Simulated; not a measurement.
NbRu: the effect of target pressure

Crystal: NbRu.

```
Ru Nb
1.0
     2.32893   -1.63712    0.00000
     2.32893    1.63712    0.00000
    -0.01449    0.00000    4.23709
Ru Nb
1 1
Direct
  0.50000 0.50000 0.50000
  0.00000 0.00000 0.00000
```

The cell comes from a database or a generator and needn't be the stable form of this composition.

Alike in all runs:

* Program: an electronic-structure code
* Task: relaxation of cell and atoms
* Functional: PBEsol
* Potentials or basis: built-in PAW
* Cutoff: 420 eV (not typed: the program's choice for these potentials)
* k mesh: 10 × 10 × 6
* Occupations: fermi-dirac, width 0.05 eV
* Spin: no spin polarisation

Each run relaxes the cell or the atoms first.

Task: One run gave: relaxed volume 13.97 Å³/atom. Which target pressure did it use?
A. 30 GPa
B. 0 GPa
C. 5 GPa
D. 2 GPa
E. 10 GPa

Result: A.

```tsv
target pressure	relaxed volume (Å³/atom)
0 GPa	15.42
2 GPa	15.30
5 GPa	15.12
10 GPa	14.85
20 GPa	14.38
30 GPa	13.97
```

Caveats: the plane-wave basis is chosen anew once the cell has moved, so the energies of steps on either side of that aren't comparable; the PAW data sets come from PBE, with cores solved anew for the run's functional, which leaves a small shift of forces and pressure.

Time and hardware: 6 timed runs behind this (PBEsol cell relaxation; inputs of 2 atoms) needed 39 to 50 s of wall time each (median 43 s), on 2 threads of Intel Xeon at 2.5 GHz (Skylake/Cascade Lake). The hosts were shared, so the times are rough. The program was a development build.
